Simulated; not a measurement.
TlCrSe2 (R3m): energy against the cell's spin moment

```
Cr Tl Se
1.0
     1.66023    0.95853    9.53722
    -1.66023    0.95853    9.53722
     0.00000   -1.91706    9.53722
Cr Tl Se
1 1 2
Direct
  0.00390 0.00390 0.00390
  0.83733 0.83733 0.83733
  0.61719 0.61719 0.61719
  0.72358 0.72358 0.72358
```

The source of the geometry is a structure from the Materials Project; atoms and cell stay fixed.

Functional, mesh and filling: PBEsol, 10×10×10 k mesh, Fermi–Dirac smearing of 0.05 eV. PAW means the program on its default frozen-core files; LAPW is all-electron LAPW. Site moments are integrated in spheres about the atoms, whose radii differ between the methods. Start moments of the first PAW run (μB): Cr1 3.

The total moment M of the cell is held by giving each spin its own Fermi level. Half their difference over μB is the field that would hold M, so μB·B = dF/dM. Energies count from each method's free run. The held moment starts on the atoms that carry the free run's moments.

The free PAW run: Site moments (μB): Cr1 0.41, Tl2 0.00, Se3 -0.03, Se4 -0.03. Cell moment 0.34 μB.

| M (μB/cell) | ΔF PAW (meV/cell) | ΔF LAPW (meV/cell) | B, PAW (T) | largest site moment, PAW (μB) | pressure, PAW (GPa) |
| --- | --- | --- | --- | --- | --- |
| 0.00 | +14.8 | – | – | 0.00 | -4.0 |
| 0.11 | +12.0 | +12.4 | -850 | 0.19 | -4.0 |
| 0.23 | +4.4 | – | -1108 | 0.35 | -3.9 |
| 0.31 | +0.5 | – | -485 | 0.39 | -4.0 |
| 0.38 | +0.6 | +0.6 | +562 | 0.42 | -3.9 |
| 0.43 | ? | – | +1208 | 0.43 | -3.9 |
| 0.52 | +11.9 | +11.8 | ? | 0.45 | -3.9 |

Give the missing entry: row "0.52", column "B, PAW (T)".

+2090.

What belongs in the row "0.43", column "ΔF PAW (meV/cell)"?

+3.2.

Against an unpolarised PAW run, spin polarisation gains 3.7 meV per atom; the pressure goes from -4.0 to -4.0 GPa.

Separate runs put a uniform field on the spins (g = 2):

```json
{"field (T)": "300", "M PAW (μB/cell)": "0.363", "M LAPW (μB/cell)": "0.363"}
{"field (T)": "600", "M PAW (μB/cell)": "0.383", "M LAPW (μB/cell)": "–"}
```

The rows needn't lie on one branch: at M = 0 the run is unmagnetised, so slopes across such rows needn't follow B.

The PAW files were made with PBE; the program remakes their cores once for the run's functional and then keeps them frozen. The runs typed with the search for lower states off end where their start leads. Spin–orbit coupling is left out although heavy atoms are present. None of this fixes the real material's magnetic order: only patterns that fit the cell were computed, without spin fluctuations and on one mesh and smearing, with a functional that can overstate moments.

Cost: 16 timed runs behind this (inputs of 4 atoms) took 22 s to 13 min of wall time each (median 85 s), on 2 threads of Arm Neoverse V1. Launch command: `dft run input.yaml --threads 2 --pin off --max-ram 6144MiB --backend cpu --events-out ev --progress --plain --runs-dir out`. The hosts were shared, so the times are rough. The program was a development build.
